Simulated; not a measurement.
**BaP2Rh2: relaxation of cell and atoms with RPBE+D4**

The system is BaP2Rh2.

```
Ba Rh P
1.0
    -1.97503    1.97503    6.39543
     1.97503   -1.97503    6.39543
     1.97503    1.97503   -6.39543
Ba Rh P
1 2 2
Direct
  0.00000 0.00000 0.00000
  0.25000 0.75000 0.50000
  0.75000 0.25000 0.50000
  0.34907 0.34907 0.00000
  0.65093 0.65093 0.00000
```

The cell is a database's computed one.

| Property | Result |
| --- | --- |
| Program | unnamed code |
| Task | relaxation of cell and atoms |
| Functional | RPBE |
| Dispersion | D4 |
| Potentials or basis | built-in PAW |
| Cutoff | 420 eV (not typed: the program's choice for these potentials) |
| k mesh | 9 × 9 × 9 |
| Occupations | fermi-dirac, width 0.05 eV |
| Spin | no spin polarisation |

```yaml
Relaxed_volume: 19.15 Å³/atom
Relaxed_cell: a = 6.867 Å, b = 6.867 Å, c = 6.867 Å, α = 146.99°, β = 146.99°, γ = 47.38°
Space_group_after_relaxing_to_0.05_Å: I4/mmm (No. 139)
Energy_gained_by_relaxing: 10.6 meV/atom
Ionic_steps: 5
Pressure_after_relaxing: 0.0 GPa
```

The path:
| step | energy change (eV) | largest force (eV/Å) | volume (Å³) |
| --- | --- | --- | --- |
| 1 | 0.0000 | 0.3105 | 99.79 |
| 2 | -0.0388 | 0.2479 | 93.73 |
| 3 | -0.0539 | 0.0064 | 95.92 |
| 4 | -0.0541 | 0.0015 | 95.74 |
| 5 | -0.0529 | 0.0010 | 95.74 |

Final structure:
```xyz
5
Lattice="-1.9510 1.9510 6.2884 1.9510 -1.9510 6.2884 1.9510 1.9510 -6.2884" Properties=species:S:1:pos:R:3 pbc="T T T"
Ba    0.0000    0.0000    0.0000
Rh    1.9510    0.0000    3.1442
Rh    0.0000    1.9510    3.1442
P     0.0000    0.0000    4.4418
P     0.0000    0.0000    8.1349
```

Run time: 11 s on 2 threads of AMD EPYC 9R45 96-Core Processor (Zen 5) (shared host), peak memory 0.6 GiB.

Caveat: the plane-wave basis is chosen anew once the cell has moved, so the energies of steps on either side of that aren't comparable; the PAW data sets come from PBE, with cores solved anew for the run's functional, which leaves a small shift of forces and pressure. Spin-orbit coupling is left out, which matters for the levels of Ba.
